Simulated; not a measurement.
## ZrSe2 with carbon replacing Zr: a ladder of calculations

Cell of run 1: a supercell of ZrSe2 (CdI2 type, P-3m1) built from a computed structure from the Materials Project (it need not be an observed phase), with all atoms left at the host's positions.

Space group P-3m1 (No. 164); a = 7.6223, c = 12.7998 Å, γ = 120.00°.

```csv
site,Wyckoff,site symmetry,x,y,z
C,1a,-3m.,0.0000,0.0000,0.0000
Zr2,1b,-3m.,0.0000,0.0000,0.5000
Zr3,3e,.2/m.,0.0000,0.5000,0.0000
Zr4,3f,.2/m.,0.0000,0.5000,0.5000
Se9,6i,.m.,0.3333,0.1667,0.3779
Se10,6i,.m.,0.3333,0.1667,0.8779
Se11,2d,3m.,0.3333,0.6667,0.3779
Se12,2d,3m.,0.3333,0.6667,0.8779
```

One atom of each set is listed.

Relaxed positions (PBE, cell held):

C (0.0000, 0.0000, 0.0000)
Zr2 (0.0000, 0.0000, 0.5000)
Zr3 (0.0000, 0.5000, 0.0000)
Zr4 (0.0000, 0.5000, 0.5000)
Se9 (0.3332, 0.1666, 0.3770)
Se10 (0.3088, 0.1544, 0.8906)
Se11 (0.3333, 0.6667, 0.3766)
Se12 (0.3333, 0.6667, 0.8750)

All runs are DFT with the program (plane waves and PAW, scalar-relativistic unless spin–orbit coupling is named, Γ-centred meshes, Fermi–Dirac smearing where given) in this cell.

Run 1: PBE, atoms at the host's positions; 420 eV, 3×3×2 k-points, smearing 0.01 eV.
Run 2: PBE, atoms relaxed; 420 eV, 3×3×2 k-points, smearing 0.01 eV.
Run 3: r2SCAN, at the relaxed atoms; 500 eV, 3×3×2 k-points, smearing 0.01 eV.

```csv
run,C V_zz (η),Zr3 V_zz (η),Se10 V_zz (η)
1,-0.91 (0.00),2.13 (0.81),23.9 (0.23)
2,-0.63 (0.00),-5.05 (0.49),23.7 (0.05)
3,?,?,?
```

V_zz in 10²¹ V/m²; 3 of the 8 sets of like atoms are followed.

Q: Estimate the row of run 3.

A: C: -0.69 (0.00); Zr3: -4.94 (0.43); Se10: 23.8 (0.02). It lies nearest to run 2, from whose tensors on these sites it differs by 0.71 at most (largest principal value of the difference, on Se10). Taken one at a time, the positions of the atoms (as given or relaxed) move the tensors on these sites by up to 5.62 (largest principal value of the change, on Se10), the functional (r2SCAN with its higher cutoff) by 0.71 (Se10). On some sites the largest principal value moves to another axis from run to run, and the sign of V_zz can flip with it.

The defect repeats with the cell of 24 atoms, so it feels its images: sites between two images don't show the values beside a lone defect, and zeros or small values of η there can come from the images' arrangement. Se and Zr carry a gradient in the pure host already, so the values there aren't the defect's effect alone. Without spin–orbit coupling (the program notes it for Zr) the gradients can shift by some per cent, and by up to a factor of two, as the program warns. The relaxation keeps the site symmetry -3m of the start, so the impurity can't leave its site; a distortion that would localise the partly filled state isn't explored. In run 1 the atoms aren't at the calculated equilibrium (largest force 0.56 eV/Å). In runs 1, 2, 3 the defect cell has no gap above 0.1 eV, so the values hang on the smearing and the k-mesh. The run isn't spin-polarised, and a state with spin may lie lower. Runs 2, 3: The symmetry of the start holds C at 2.47 Å from its nearest Se, well beyond a usual C–Se bond (about 2.0 Å). This is probably a saddle point: let free, the atom would likely move off the site and bind to fewer neighbours, so the values at and beside it aren't those of the real defect.

Timing: 3 timed runs behind this (inputs of 24 atoms) needed 76 s to 3.4 min of wall time each, on one thread of Arm Neoverse V2. Launch command: `dft run input.yaml --threads 1 --pin off --max-ram 3072MiB --backend cpu --events-out ev --progress --plain --runs-dir out`. The machines were shared with other jobs. The program was a development build.
